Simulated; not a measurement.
The system is EuZn2P2.

```
Eu Zn P
1.0
     4.06419    0.00000    0.00000
    -2.03209    3.51969    0.00000
     0.00000    0.00000    6.91073
Eu Zn P
1 2 2
Direct
  0.00000 0.00000 0.00000
  0.33333 0.66667 0.63406
  0.66667 0.33333 0.36594
  0.33333 0.66667 0.27023
  0.66667 0.33333 0.72977
```

The cell is a database's computed one.

Base run:

| Property | Result |
| --- | --- |
| Program | unnamed code |
| Functional | PBE |
| Potentials or basis | built-in PAW |
| Cutoff | 420 eV (not typed: the program's choice for these potentials) |
| k mesh | 6 × 6 × 4 |
| Occupations | fermi-dirac, width 0.05 eV |
| Spin | collinear spin, ferromagnetic start |
| Starting moments | [8.8, 0.0, 0.0, 0.0, 0.0] μB |
| Fixed moment | 8.8 μB |

Its results: pressure 1.1 GPa; site moments Eu +6.94; Zn +0.09; P +0.24 μB; largest force 0.460 eV/Å.

Question: The run is repeated on the same cell with these changes: fixed moment from 8.8 μB to 5.2 μB; moments at the start from [8.8, 0.0, 0.0, 0.0, 0.0] to [5.2, 0.0, 0.0, 0.0, 0.0]. What comes out?

Answer: Pressure -0.7 GPa; site moments Eu +6.24; Zn -0.07; P -0.15 μB; largest force 0.161 eV/Å.

Caveats: the total moment is fixed, so each spin has its own Fermi level; a cell with one magnetic atom can't hold antiferromagnetic order, which such compounds often take; the thresholds are loose for stress.

Of two timed runs behind this (PBE single point; inputs of 5 atoms), the shorter took 3.5 s of wall time and the longer 3.9 s, on 2 threads of AMD EPYC 9R45 (Zen 5). Launch command: `dft run input.yaml --threads 2 --pin off --max-ram 5632MiB --backend cpu --events-out ev --progress --plain --runs-dir out`. The hosts were shared with other jobs. The program was a development build.
